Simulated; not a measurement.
# Property card for Li2MnO2

The calculation used DFT PBE+U, scalar-relativistic, plane waves, PAW.

Settings: cutoff 420 eV, Γ-centred mesh 12×12×6 on the computed 5-atom cell, Gaussian smearing of 0.02 eV; U_eff Mn 3.90 eV on the d shells (Löwdin-orthogonalised atomic orbitals); collinear spin from starting moments 0 0 4.74 0 0 μB.

The structure is relaxed at this level of theory with its symmetry kept. Whether it is the stable form of this composition wasn't checked.

Space group P-3m1 (No. 164). a = 3.224 Å, b = 3.224 Å, c = 5.323 Å, α = 90.00°, β = 90.00°, γ = 120.00°
| atom | site | symmetry | x | y | z |
| --- | --- | --- | --- | --- | --- |
| Li | 2d | 3m. | 0.6667 | 0.3333 | 0.3695 |
| Mn | 1a | -3m. | 0.0000 | 0.0000 | 0.0000 |
| O | 2d | 3m. | 0.3333 | 0.6667 | 0.2487 |

(1) Kohn–Sham band gap?

(2) Löwdin character of the top 1 eV of the valence band?

(3) Löwdin character of the lowest 1 eV of the conduction band?

(4) Electron masses at the edge by Cartesian direction of the standard setting (m_e; degenerate bands sorted by energy; no spin-orbit coupling)?

(5) Hole masses at the edge by Cartesian direction of the standard setting (m_e; degenerate bands sorted by energy; no spin-orbit coupling)?

(6) Bulk modulus?

(7) Its pressure derivative?

(8) Bader charges (e)?

(9) Total moment?

(10) Site moments (μB; atoms counted from 1 over the whole cell)?

The state reached may not be the lowest one.

Only this magnetic start was tried.

Results:

(1) 2.46 eV, indirect from A to Γ.

(2) O 2p 64 %, Mn 3d 31 %.

(3) Li 2s 32 %, O 2s 27 %, Mn 4s 19 %, O 2p 15 %, unprojected 7 %.

(4) x: 0.45; y: 0.45; z: 0.44.

(5) x: 2.3, 0.57; y: 2.3, 0.57; z: 2.8, 2.8.

(6) 102 GPa.

(7) 4.4.

(8) Li (2 in the cell) 0.86, Mn (1 in the cell) 1.39, O (2 in the cell) -1.56.

(9) 5.00 μB per cell.

(10) Mn (atom 3) 4.31, O (atom 4) 0.08, O (atom 5) 0.08.

Time and hardware: 11 of the runs behind this (inputs of 5 atoms) took 11 to 75 s of wall time each (median 57 s), on one thread of Arm Neoverse V1 (where recorded). For example: PBE+U fixed-volume relaxation (7 runs), 55 to 75 s each; PBE+U cell relaxation, 68 s. Each time covers all that its run computed. Some hosts were shared, and the program was a development build.
